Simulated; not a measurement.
A plane-wave DFT run (scalar-relativistic PAW potentials unless the input names others): input and command.

```yaml
crystal:
  lattice:
    - [3.0318048529, 0.0, 0.0]
    - [-1.5159024265, 2.6256200219, 0.0]
    - [0.0, 0.0, 3.2242295241]
  atoms:
    - { symbol: Xx, position: [0.0, 0.0, 0.0] }
    - { symbol: B, position: [0.3408427514, 0.6721639422, 0.504476653] }
    - { symbol: B, position: [0.6741760847, 0.3388306089, 0.504476653] }
basis:
  ecutwfc: 420
kpoints:
  mp_grid: { grid: [18, 18, 14] }
hamiltonian:
  xc: pbe
scf:
  occupations: { method: gaussian, width: 0.15 }
  max_iter: 60
output:
  forces: true
  eigenvalues: true
  stress: true
```

```bash
dft run input.yaml --threads 1 --pin off --max-ram 2560MiB --backend cpu --events-out ev --progress --plain --runs-dir out
```

Problem. Will this input run?

Solution. The program refuses it, because of an unknown element (crystal.atoms[0].symbol: "Ti" → "Xx"). With the sound run's settings it is accepted.

Abridged log:
```
Error: YAML parse error: error: line 7 column 17: `Xx` is not an element symbol (H … Og, case-exact)
 --> <input>:7:17
  |
5 |     - [0.0, 0.0, 3.2242295241]
6 |   atoms:
7 |     - { symbol: Xx, position: [0.0, 0.0, 0.0] }
  |                 ^ `Xx` is not an element symbol (H … Og, case-exact)
8 |     - { symbol: B, position: [0.3408427514, 0.6721639422, 0.504476653] }
9 |     - { symbol: B, position: [0.6741760847, 0.3388306089, 0.504476653] }
  |
```